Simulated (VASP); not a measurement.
## TiCdO3 under changes of volume

One of the cells (11.980 Å³/atom); the others are scaled copies at fixed shape and fractional positions:

```
Cd Ti O
1.0
     3.91272    0.00000    0.00000
     0.00000    3.91272    0.00000
     0.00000    0.00000    3.91272
Cd Ti O
1 1 3
Cartesian
  0.0000 0.0000 0.0000
  1.9564 1.9564 1.9564
  0.0000 1.9564 1.9564
  1.9564 0.0000 1.9564
  1.9564 1.9564 0.0000
```

The cell comes from a database or a generator and needn't be the stable form of this composition.

- Program: VASP 6.6.1
- Functional: PBE
- Potentials or basis: VASP PAW PBE potentials, release 64 (Cd, Ti_sv, O)
- Cutoff: 520 eV
- k mesh: 7 × 7 × 7
- Occupations: fermi-dirac, width 0.05 eV
- Spin: no spin polarisation

| volume (Å³/atom) | energy over the lowest point (meV/atom) | pressure (GPa) |
| --- | --- | --- |
| 11.041 | 23.77 | 12.5 |
| 11.276 | 8.71 | 7.8 |
| 11.510 | ? | ? |
| 11.980 | 0.00 | -3.6 |
| 12.215 | 7.22 | -6.6 |
| 12.450 | 18.70 | -9.3 |

Q: What does the run at 11.510 Å³/atom give?

A: Energy over the lowest point 0.17 meV/atom; pressure 3.6 GPa.

Worked out: A Birch-Murnaghan fit of order 3 (a polynomial in V^(-2/3)) to the other rows has its minimum at 11.75 Å³/atom with B0 = V·E''(V) = 179 GPa and B' = 4.4. It gives 0.19 meV/atom at 11.510 Å³/atom, against the run's 0.17, and -dE/dV = 3.8 GPa, against 3.6.

Energies are extrapolated to zero smearing.

Cost: 6 timed runs behind this (PBE equation of state; inputs of 5 atoms) took 21 to 26 s of wall time each (median 23 s), on one MPI rank of AMD EPYC 9R45 (Zen 5). Launch command: `mpirun -np 1 vasp_std > vasp.out`. The hosts were shared, so the times are rough.
